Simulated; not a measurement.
Crystal: HfO2.

```
Hf O
1.0
     4.81353    0.00000    0.00000
     0.00000    4.81353    0.00000
     0.00000    0.00000    3.20542
Hf O
2 4
Direct
  0.50000 0.50000 0.50000
  0.00000 0.00000 0.00000
  0.80504 0.19496 0.50000
  0.69496 0.69496 0.00000
  0.30504 0.30504 0.00000
  0.19496 0.80504 0.50000
```

Measurements of this composition are mostly on another form, of space group No. 14.

Base run:

- Program: an electronic-structure code
- Functional: LDA
- Potentials or basis: all-electron LAPW, scalar-relativistic
- Cutoff: 397 eV (chosen from the basis error)
- Basis error allowed: 0.002 eV/atom
- k mesh: 6 × 6 × 8
- Occupations: fermi-dirac, width 0.05 eV
- Spin: no spin polarisation

Its results: band gap on the k mesh 3.82 eV, direct; pressure -3.6 GPa; largest force 0.034 eV/Å.

Task: The run is repeated on the same cell with these changes: functional from LDA to r2SCAN. What comes out?

Result: Band gap on the k mesh 4.58 eV, direct; pressure 3.6 GPa; largest force 0.041 eV/Å.

r2SCAN gives the wider gap, since meta-GGAs in the generalised Kohn-Sham scheme recover part of the derivative discontinuity.

Caveats: spin-orbit coupling is left out, which moves the levels of the heavy elements.

Wall time of the runs with 6 atoms in the input: LDA band structure, 26 s; r2SCAN band structure, 28 s. They ran on 4 threads of Intel Xeon 6975P-C (Granite Rapids). The times give a sense of scale, and aren't a controlled comparison. The hosts were shared with other jobs. The program was a development build.
